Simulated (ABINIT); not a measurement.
CaC2:

```xyz
3
Lattice="-1.9343 1.9343 3.2021 1.9343 -1.9343 3.2021 1.9343 1.9343 -3.2021" Properties=species:S:1:pos:R:3 pbc="T T T"
Ca    0.0000    0.0000    0.0000
C     0.0000    0.0000    2.5752
C     0.0000    0.0000    3.8290
```

The cell comes from a database or a generator and needn't be the stable form of this composition.

| Property | Result |
| --- | --- |
| Program | ABINIT 10.8.3 (patched build) |
| Task | relaxation of cell and atoms |
| Functional | PBEsol |
| Potentials or basis | PseudoDojo NC SR PBEsol v0.4.1 standard |
| Cutoff | 1116 eV |
| k mesh | 8 × 8 × 8 |
| Occupations | fermi-dirac, width 0.05 eV |
| Spin | no spin polarisation |

At the start: pressure -1.1 GPa; volume 15.97 Å³/atom.

Problem. How do energy, volume and symmetry change on relaxing?

Solution. Over 10 steps the energy falls by 4.8 meV/atom and the volume is 15.42 Å³/atom (-3.5 %); space group I4/mmm (No. 139, to 0.05 Å).

The path:
```csv
step,energy change (eV),largest force (eV/Å),pressure (GPa),volume (Å³)
1,0.0000,0.7565,-1.15,47.92
2,-0.0039,0.4503,-2.48,47.75
3,-0.0089,0.0929,-1.62,47.44
4,-0.0137,0.1685,-0.20,46.64
5,-0.0142,0.0594,0.00,46.39
6,-0.0144,0.0163,-0.02,46.33
7,-0.0144,0.0432,-0.04,46.30
8,-0.0145,0.0420,-0.04,46.26
9,-0.0145,0.0160,-0.01,46.26
10,-0.0145,0.0017,0.00,46.26
```

Final structure:
```cif
data_structure
_symmetry_space_group_name_H-M 'P 1'
_symmetry_Int_Tables_number 1
_cell_length_a 4.1644
_cell_length_b 4.1644
_cell_length_c 4.1644
_cell_angle_alpha 125.389
_cell_angle_beta 125.389
_cell_angle_gamma 80.895
_cell_volume 46.26
loop_
_atom_site_label
_atom_site_type_symbol
_atom_site_fract_x
_atom_site_fract_y
_atom_site_fract_z
_atom_site_occupancy
Ca1 Ca 0.00000 0.00000 0.00000 1
C1 C 0.40046 0.40046 0.00000 1
C2 C 0.59954 0.59954 0.00000 1
```

Timing: a run of the PBEsol cell relaxation behind this (3 atoms in its input) took 5.3 min (wall time) on 4 MPI ranks of Arm Neoverse V1. Command: `mpirun --bind-to none -np 4 abinit run.abi > log 2>&1`. The host was shared with other jobs.
